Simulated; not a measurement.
# MgTe (P6_3mc): notebook

One crystal, MgTe, is run at these levels: LDA; tasks: single point, equation of state.

All numbers are computed with an electronic-structure code; they aren't measurements. Logs are shortened: lines on timing, memory, paths and dates and some standing lists are left out, and cuts for length are marked.

### Step 1. Starting point

Symmetry: P6_3mc, No. 186, hexagonal system. Conventional cell: a = 4.520 Å, b = 4.520 Å, c = 7.330 Å, α = 90.00°, β = 90.00°, γ = 120.00°. Te (site symmetry 3m) has 4 Mg at 2.74 to 2.82 Å as nearest neighbours. Around Mg (site symmetry 3m) lie 4 Te at 2.74 to 2.82 Å.

### Step 2. Single point, LDA, 30.48 Å³/atom (volume scaled by 0.94)

input.yaml

```yaml
crystal:
  lattice:
    - [4.4277292114, 0.0, 0.0]
    - [-2.2138646057, 3.8345259781, 0.0]
    - [0.0, 0.0, 7.1803661769]
  atoms:
    - { symbol: Te, position: [0.6666666667, 0.3333333333, 0.885] }
    - { symbol: Te, position: [0.3333333333, 0.6666666667, 0.385] }
    - { symbol: Mg, position: [0.6666666667, 0.3333333333, 0.5] }
    - { symbol: Mg, position: [0.3333333333, 0.6666666667, 0.0] }
kpoints:
  mp_grid: { grid: [7, 7, 4] }
scf:
  occupations: { method: fermi_dirac, width: 0.05 }
hamiltonian:
  xc: lda
  pseudopotentials: { kind: all_electron, lapw: { basis_error: 0.002 } }
output:
  forces: true
  stress: true
  eigenvalues: true
```

Potentials or basis: all-electron LAPW, scalar-relativistic.

Started as:

```console
$ dft run input.yaml --threads 2 --pin off --max-ram 6144MiB --backend cpu --events-out ev --progress --plain --runs-dir out
```

What it wrote:

```text
Warning: RAYON_NUM_THREADS=2 ignored (pool sized by the plan → 2); use --threads N
LAPW: plane waves up to 7.312 Å⁻¹, error target 2.0e-3 eV per atom; small_component_spin mean_spin; Mg in spheres of 1.224 Å, 10 of its electrons in bands, Dirac shells []; Te in spheres of 1.462 Å, 24 of its electrons in bands, Dirac shells [] (how accurate: hamiltonian.pseudopotentials.lapw.basis_error, Limitations)
Engine: dft, aarch64-unknown-linux-gnu
Pseudopotentials: kind: all_electron
Pseudopotential: Te, LAPW, valence charge 24, lapw/all_electron/scalar/gaussian/Te, Koelling and Harmon's equation, gaussian nucleus
Pseudopotential: Mg, LAPW, valence charge 10, lapw/all_electron/scalar/gaussian/Mg, Koelling and Harmon's equation, gaussian nucleus
Functional definition: SPW92
  exchange = slater_x
  correlation = pw_c
Crystal: 4 atoms, lattice volume = 121.910 Å³
Basis set: ecut = 203.7193008807741 eV, 785 PW (Γ), exchange–correlation at level 2
Bands: 41, of which v1, the nominal top of the filled ones, is band 34 counted from 1 (33 counted from 0)
Symmetry: 12 space group operations
Space group: P63mc (ITA 186), of the structure as read, at distance tolerance 5.0e-5 Å
k-points: 24 of 196 (time reversal used)
Non-local potential: Te, projectors of the file, none
Non-local potential: Mg, projectors of the file, none
Initial density: superposition of atomic densities (chi_scale 0.1, normalization cell, long waves kept (reshape's long-wave potential 0.00 eV rms))
Initial wavefunctions: plane waves of lowest kinetic energy (no species holds an atomic orbital)
Functional: x = slater, c = lda
iter 1 solved again at ethr=1.89e-3 eV; its pass at ethr=1.00e-1 eV (dr2=1.28e0 eV) is discarded
SCF iter   1: F=—  HF=-380325.774210 eV  |F-HF|=—  |Δ(HF+E_count)|=         —  Δρ=2.31e-2  dr2=1.28e0  ethr=1.89e-3  ⟨swp⟩=2.0  Hψ=6483  notcnv=0
preconditioner: auto → Resta (q_TF=auto, 2.475 Å⁻¹)  ε∞=3.0  [insulator: Δε(μ)=2.985 eV  Ē_g=9.536 eV  σ=0.050 eV  W_gap=1.00  n_scr=34 (ndim 8)  ℏωp=13.5 eV  f_vac=0.074  D(μ)=0.00/eV (n_scr^D=0)  ε∞_Penn≈3.0]
SCF iter   2: F=—  HF=-380325.435721 eV  |F-HF|=—  |Δ(HF+E_count)|=   3.38e-1  Δρ=1.26e-2  dr2=3.70e-1  ethr=1.89e-3  ⟨swp⟩=2.0  Hψ=3000  notcnv=0
iter 3 solved again at ethr=3.91e-5 eV; its pass at ethr=5.44e-4 eV (dr2=2.66e-2 eV) is discarded
SCF iter   3: F=—  HF=-380325.351156 eV  |F-HF|=—  |Δ(HF+E_count)|=   8.46e-2  Δρ=3.23e-3  dr2=2.66e-2  ethr=3.91e-5  ⟨swp⟩=2.1  Hψ=5016  notcnv=0
SCF iter   4: F=—  HF=-380325.349805 eV  |F-HF|=—  |Δ(HF+E_count)|=   1.35e-3  Δρ=5.90e-4  dr2=4.38e-4  ethr=3.91e-5  ⟨swp⟩=2.0  Hψ=2832  notcnv=0
SCF iter   5: F=—  HF=-380325.347960 eV  |F-HF|=—  |Δ(HF+E_count)|=   1.84e-3  Δρ=2.11e-4  dr2=8.01e-5  ethr=6.45e-7  ⟨swp⟩=3.0  Hψ=2939  notcnv=0
SCF iter   6: F=—  HF=-380325.348000 eV  |F-HF|=—  |Δ(HF+E_count)|=   4.03e-5  Δρ=7.84e-5  dr2=1.25e-5  ethr=1.18e-7  ⟨swp⟩=2.8  Hψ=2859  notcnv=0
SCF iter   7: F=—  HF=-380325.348009 eV  |F-HF|=—  |Δ(HF+E_count)|=   8.42e-6  Δρ=1.97e-5  dr2=9.58e-7  ethr=1.84e-8  ⟨swp⟩=3.0  Hψ=2896  notcnv=0
SCF iter   8: F=-380325.348009 eV  HF=-380325.348009 eV  |F-HF|=6.52e-9  |Δ(HF+E_count)|=   4.54e-7  Δρ=4.34e-6  dr2=3.18e-8  ethr=1.41e-9  ⟨swp⟩=3.0  Hψ=2944  notcnv=0
SCF 1 converged in 8 iterations: F = -380325.348009 eV  dr2 = 3.18e-8
SCF converged after 8 iterations
Free energy (F): -380325.348009 eV
Harris-Foulkes:  -380325.348009 eV  (|F-HF|=6.52e-9)
Internal energy: -380325.348009 eV  (E = F + TS)
E sigma→0 (E₀):  -380325.348009 eV
Fermi energy:    7.549261 eV
--- Per-component energies (eV) ---
  E_band       = -3061.182512
  E_kinetic    = 400955.544899
  E_xc         = -10125.806690
  E_electrostatic = -771155.086218  (all electrons and nuclei)
  E_smearing   = -0.000000  (= −TS)
  E_closure    = 0.000000  (closes the sum)
  E_atoms      = -380310.912541  (free atoms, spherical and without spin; not in F)
  Σ components = -380325.348009   (vs F -380325.348009, Δ=0.00e0)
  Basis errors (estimates in eV, not in F): energy 8.2e-4 per atom: plane waves 7.9e-4 (4.7e-4 summed), levels above the bands 3.2e-44, relativity 4.2e-9, radial functions 3.2e-5, core shells 1.3e-9; eigenvalues (radial functions only) 1.8e-6; not estimated: angular momenta, meshes, grids; target (lapw.basis_error) 2.0e-3; muffin-tin radii Mg 1.224 Å, Te 1.462 Å
--- Forces (eV/Å), atoms counted from 1 ---
  atom   1  Te    -0.00000000     0.00000000    -0.25549671
  atom   2  Te     0.00000000     0.00000000    -0.25549671
  atom   3  Mg     0.00000000     0.00000000     0.25549500
  atom   4  Mg    -0.00000000    -0.00000000     0.25549500
  max |Σ_I F_I| component: 3.42e-6 eV/Å
--- Stress (GPa, compression-positive) ---
        3.167311       0.000000       0.000000
       -0.000000       3.167311       0.000000
        0.000000      -0.000000       1.482467
  P = ⅓ Tr σ = 2.6057 GPa (26.057 kbar)
--- Band table (eV; the first three rows and the last of 24) ---
  k-point 0: bands = ["-151.1217", "-151.1217", "-101.3441", "-101.3441", "-101.3441", "-101.3441", "-101.3400", "-101.3400", "-68.1161", "-68.1161", "-35.5386", "-35.5384", "-35.5356", "-35.5356", "-35.5356", "-35.5356", "-28.9647", "-28.9647", "-28.9647", "-28.9647", "-28.9583", "-28.9579", "-28.9497", "-28.9497", "-28.9490", "-28.9490", "-4.5600", "-3.8153", "2.5341", "5.5321", "5.5321", "6.0753", "6.0753", "6.2297", "8.8392", "9.1280", "11.4383", "11.4383", "11.8895", "12.4708", "12.4708"]
  k-point 1: bands = ["-151.1217", "-151.1217", "-101.3441", "-101.3441", "-101.3441", "-101.3441", "-101.3400", "-101.3400", "-68.1161", "-68.1161", "-35.5386", "-35.5384", "-35.5356", "-35.5356", "-35.5356", "-35.5356", "-28.9647", "-28.9647", "-28.9647", "-28.9647", "-28.9583", "-28.9580", "-28.9496", "-28.9496", "-28.9491", "-28.9491", "-4.4677", "-3.9456", "2.9256", "5.3280", "5.6043", "5.6043", "5.9876", "5.9876", "9.3018", "9.5752", "11.4616", "11.4616", "11.6502", "12.1516", "12.1516"]
  k-point 2: bands = ["-151.1217", "-151.1217", "-101.3441", "-101.3441", "-101.3441", "-101.3441", "-101.3400", "-101.3400", "-68.1161", "-68.1161", "-35.5385", "-35.5385", "-35.5356", "-35.5356", "-35.5356", "-35.5356", "-28.9647", "-28.9647", "-28.9647", "-28.9647", "-28.9581", "-28.9581", "-28.9493", "-28.9493", "-28.9493", "-28.9493", "-4.2250", "-4.2250", "3.9616", "3.9616", "5.7883", "5.7883", "5.7883", "5.7883", "9.7164", "9.7164", "11.6876", "11.6876", "11.6876", "11.6876", "12.3647"]
  k-point 23: bands = ["-151.1217", "-151.1217", "-101.3441", "-101.3441", "-101.3441", "-101.3441", "-101.3400", "-101.3400", "-68.1161", "-68.1161", "-35.5384", "-35.5384", "-35.5357", "-35.5357", "-35.5356", "-35.5356", "-28.9651", "-28.9651", "-28.9645", "-28.9645", "-28.9575", "-28.9575", "-28.9494", "-28.9494", "-28.9493", "-28.9493", "-3.6529", "-3.6529", "2.8123", "2.8123", "4.0049", "4.0049", "5.4452", "5.4452", "10.0244", "10.0244", "11.3391", "11.3391", "12.6420", "12.6420", "13.1487"]
```

Wall time 19 s (2 threads of Arm Neoverse V1, shared host); peak memory 0.36 GiB.

Results:

| Item | Value |
| --- | --- |
| Free energy | -380325.3480 eV |
| Pressure | 2.6 GPa |
| Largest force | 0.255 eV/Å |
| Band gap on the k mesh | 2.61 eV, direct |

Caveat: spin-orbit coupling is left out, which moves the levels of the heavy elements; an odd mesh through Γ misses points on the zone boundary, where band edges often lie.

### Step 3. Single point, LDA, 31.13 Å³/atom (volume scaled by 0.96)

input.yaml: that of step 2 with these lines changed.

```diff
@@ -2,5 +2,5 @@
   lattice:
-    - [4.4277292114, 0.0, 0.0]
-    - [-2.2138646057, 3.8345259781, 0.0]
-    - [0.0, 0.0, 7.1803661769]
+    - [4.4589114304, 0.0, 0.0]
+    - [-2.2294557152, 3.8615305719, 0.0]
+    - [0.0, 0.0, 7.2309338019]
   atoms:
```

Potentials or basis: all-electron LAPW, scalar-relativistic.

Started as:

```console
$ dft run input.yaml --threads 2 --pin off --max-ram 6144MiB --backend cpu --events-out ev --progress --plain --runs-dir out
```

It took 20 s on 2 threads of Arm Neoverse V1, shared host; peak memory 0.35 GiB.

It converged, with:

```
Free energy            : -380325.3819 eV
Pressure               : 1.6 GPa
Largest force          : 0.243 eV/Å
Band gap on the k mesh : 2.51 eV, direct
```

Caveat: spin-orbit coupling is left out, which moves the levels of the heavy elements; an odd mesh through Γ misses points on the zone boundary, where band edges often lie.

### Step 4. Single point, LDA, 31.77 Å³/atom (volume scaled by 0.98)

input.yaml: that of step 3 with these lines changed.

```diff
@@ -2,5 +2,5 @@
   lattice:
-    - [4.4589114304, 0.0, 0.0]
-    - [-2.2294557152, 3.8615305719, 0.0]
-    - [0.0, 0.0, 7.2309338019]
+    - [4.4896635155, 0.0, 0.0]
+    - [-2.2448317577, 3.8881626588, 0.0]
+    - [0.0, 0.0, 7.2808038868]
   atoms:
```

Started as:

```console
$ dft run input.yaml --threads 2 --pin off --max-ram 6144MiB --backend cpu --events-out ev --progress --plain --runs-dir out
```

It took 19 s on 2 threads of Arm Neoverse V1, shared host; peak memory 0.35 GiB.

The run converged. Its results:

```yaml
Free_energy: -380325.4006 eV
Pressure: 0.7 GPa
Largest_force: 0.231 eV/Å
Band_gap_on_the_k_mesh: 2.41 eV, direct
```

Caveat: spin-orbit coupling is left out, which moves the levels of the heavy elements.

### Step 5. Single point, LDA, 32.42 Å³/atom

input.yaml: that of step 4 with these lines changed.

```diff
@@ -2,5 +2,5 @@
   lattice:
-    - [4.4896635155, 0.0, 0.0]
-    - [-2.2448317577, 3.8881626588, 0.0]
-    - [0.0, 0.0, 7.2808038868]
+    - [4.52, 0.0, 0.0]
+    - [-2.26, 3.9144348251, 0.0]
+    - [0.0, 0.0, 7.33]
   atoms:
```

Started as:

```console
$ dft run input.yaml --threads 2 --pin off --max-ram 6144MiB --backend cpu --events-out ev --progress --plain --runs-dir out
```

Run time: 19 s. Hardware: 2 threads of Arm Neoverse V1, shared host; peak memory 0.35 GiB.

It converged, with:

```
Free energy            : -380325.4055 eV
Pressure               : -0.1 GPa
Largest force          : 0.220 eV/Å
Band gap on the k mesh : 2.32 eV, direct
```

Caveat: spin-orbit coupling is left out, which moves the levels of the heavy elements.

### Step 6. Single point, LDA, 33.07 Å³/atom (volume scaled by 1.02)

input.yaml: that of step 5 with these lines changed.

```diff
@@ -2,5 +2,5 @@
   lattice:
-    - [4.52, 0.0, 0.0]
-    - [-2.26, 3.9144348251, 0.0]
-    - [0.0, 0.0, 7.33]
+    - [4.5499346472, 0.0, 0.0]
+    - [-2.2749673236, 3.94035899, 0.0]
+    - [0.0, 0.0, 7.3785444611]
   atoms:
```

Potentials or basis: all-electron LAPW, scalar-relativistic.

Started as:

```console
$ dft run input.yaml --threads 2 --pin off --max-ram 6144MiB --backend cpu --events-out ev --progress --plain --runs-dir out
```

It took 20 s on 2 threads of Arm Neoverse V1, shared host; peak memory 0.35 GiB.

It converged, with:

```
Free energy            : -380325.3980 eV
Pressure               : -0.8 GPa
Largest force          : 0.209 eV/Å
Band gap on the k mesh : 2.23 eV, direct
```

Caveat: spin-orbit coupling is left out, which moves the levels of the heavy elements.

### Step 7. Single point, LDA, 33.72 Å³/atom (volume scaled by 1.04)

input.yaml: that of step 6 with these lines changed.

```diff
@@ -2,5 +2,5 @@
   lattice:
-    - [4.5499346472, 0.0, 0.0]
-    - [-2.2749673236, 3.94035899, 0.0]
-    - [0.0, 0.0, 7.3785444611]
+    - [4.5794805053, 0.0, 0.0]
+    - [-2.2897402526, 3.9659464537, 0.0]
+    - [0.0, 0.0, 7.42645843]
   atoms:
```

Started as:

```console
$ dft run input.yaml --threads 2 --pin off --max-ram 6144MiB --backend cpu --events-out ev --progress --plain --runs-dir out
```

It took 20 s on 2 threads of Arm Neoverse V1, shared host; peak memory 0.35 GiB.

The run converged. Its results:

| Quantity | Value |
| --- | --- |
| Free energy | -380325.3794 eV |
| Pressure | -1.5 GPa |
| Largest force | 0.199 eV/Å |
| Band gap on the k mesh | 2.14 eV, direct |

Caveat: spin-orbit coupling is left out, which moves the levels of the heavy elements.

### Step 8. Single point, LDA, 34.37 Å³/atom (volume scaled by 1.06)

input.yaml: that of step 7 with these lines changed.

```diff
@@ -2,5 +2,5 @@
   lattice:
-    - [4.5794805053, 0.0, 0.0]
-    - [-2.2897402526, 3.9659464537, 0.0]
-    - [0.0, 0.0, 7.42645843]
+    - [4.6086499573, 0.0, 0.0]
+    - [-2.3043249787, 3.9912079402, 0.0]
+    - [0.0, 0.0, 7.4737619884]
   atoms:
```

Started as:

```console
$ dft run input.yaml --threads 2 --pin off --max-ram 6144MiB --backend cpu --events-out ev --progress --plain --runs-dir out
```

It took 19 s on 2 threads of Arm Neoverse V1, shared host; peak memory 0.35 GiB.

Results (log left out):

```yaml
Free_energy: -380325.3507 eV
Pressure: -2.1 GPa
Largest_force: 0.189 eV/Å
Band_gap_on_the_k_mesh: 2.06 eV, direct
```

Caveat: spin-orbit coupling is left out, which moves the levels of the heavy elements.

### Step 9. Equation of state, LDA

Potentials or basis: all-electron LAPW, scalar-relativistic.

This step only gathers the single runs of the series.

What came out:

```yaml
Equilibrium_volume: 32.35 Å³/atom
Bulk_modulus_at_fixed_shape_and_positions: 39 GPa
Pressure_derivative_of_the_bulk_modulus: 4.2
```

Energy against volume, from the lowest point:
```tsv
volume (Å³/atom)	energy (meV/atom)
30.477	14.37
31.126	5.90
31.774	1.23
32.423	0.00
33.071	1.86
33.720	6.52
34.368	13.69
```

Caveat: the cell was scaled at fixed shape and fractional positions, which overstates the stiffness of a crystal with free parameters, most of all of layers and chains.
